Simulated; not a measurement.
**What settings do to one calculation: Sc started on a Ti site in cubic perovskite CaTiO3, 10 atoms, charge −1**

unnamed code (PAW, plane waves), atoms fixed. The base input:

```yaml
crystal:
  lattice:
    - [7.682614, 0.000000, 0.000000]
    - [0.000000, 3.841307, 0.000000]
    - [0.000000, 0.000000, 3.841307]
  atoms:
    - { symbol: Ca, position: [0.000184, 0.000018, 0.996635] }
    - { symbol: Ca, position: [0.501040, 0.999184, 0.000698] }
    - { symbol: Sc, position: [0.251795, 0.505998, 0.493970] }
    - { symbol: Ti, position: [0.753360, 0.503419, 0.496289] }
    - { symbol: O, position: [0.253117, 0.500552, 0.998820] }
    - { symbol: O, position: [0.750180, 0.500980, 0.008274] }
    - { symbol: O, position: [0.002841, 0.498441, 0.490780] }
    - { symbol: O, position: [0.498920, 0.495852, 0.494815] }
    - { symbol: O, position: [0.249254, 0.006422, 0.491114] }
    - { symbol: O, position: [0.750916, 0.003238, 0.493337] }
kpoints:
  mp_grid: { grid: [2, 2, 2], shift: [0.5, 0.5, 0.5] }
hamiltonian:
  xc: pbesol
total_charge: -1
scf:
  occupations: { method: fermi_dirac, width: 0.01 }
output:
  forces: true
  eigenvalues: true
  populations: true
  charged_corrections: { epsilon: 150 }
```

Command:

```sh
dft run in.yaml --threads 8 --pin off --max-ram 13300MiB --runs-dir r --events-out ev --progress --plain
```

It converged in 9 iterations and 0.8 s of wall time on 8 threads of a Platinum 8488C processor, on a host shared with other runs; peak host memory 0.52 GiB; largest force component 4.49 eV/Å. The cutoff was the default, 420 eV. The base isn't a converged reference: it has few k points, and its atoms are unrelaxed. Each run below changes the keys shown and caps the iterations.

| run | changed | ending | iterations | free energy less the base (meV per atom) | rms change of forces (eV/Å) | change of pressure (GPa) | wall time (s, shared host) |
| --- | --- | --- | --- | --- | --- | --- | --- |
| 1 | accuracy high, xc r2scan, max_iter 100 | converged | 13 | other zero | 0.164 | – | 4.8 CPU |
| 2 | max_iter 2, dispersion rvv10 | refused | – | – | – | – | – |
| 3 | ecutrho_ratio 2, width 0.03 eV, max_iter 90 | converged | 9 | -4.1 | 0.009 | – | 1.2 CPU |
| 4 | max_iter 90, k points the Γ point alone | converged | 31 | 1949.6 | 2.652 | – | 1.3 CPU |
| 5 | width 2.0 eV, ecutrho_ratio 8, max_iter 70 | converged | 9 | -1686.8 | 1.327 | – | 1.1 CPU |
| 6 | accuracy high, max_iter 100, total_charge -2 | converged | 21 | other zero | 0.938 | – | 1.2 CPU |

«Other zero»: another functional, charge or dispersion term moves the zero of energy, so the difference says nothing of accuracy.

Which changes leave the result alone, and which of the same physical model moves the forces most?

None leaves the forces within 0.002 eV/Å. Run 4 (max_iter 90, k points the Γ point alone) moves them most among the runs with the same functional, charge and dispersion term, by 2.652 eV/Å.

Why did some runs give no result?

- run 2: inconsistent input (hamiltonian.dispersion, hamiltonian.xc): `dispersion: rvv10` has no transferable b for PBE exchange — Sabatini et al. (2013) fitted b=6.3 to rPW86, and the PBE refits of Peng & Perdew (2017) are task-dependent (b=6.6 S22 / b=10.0 layered). …

Hardware used for the timed runs behind this: 8 threads of Intel Xeon Platinum 8488C. The machines were shared with other jobs. The program was a development build.
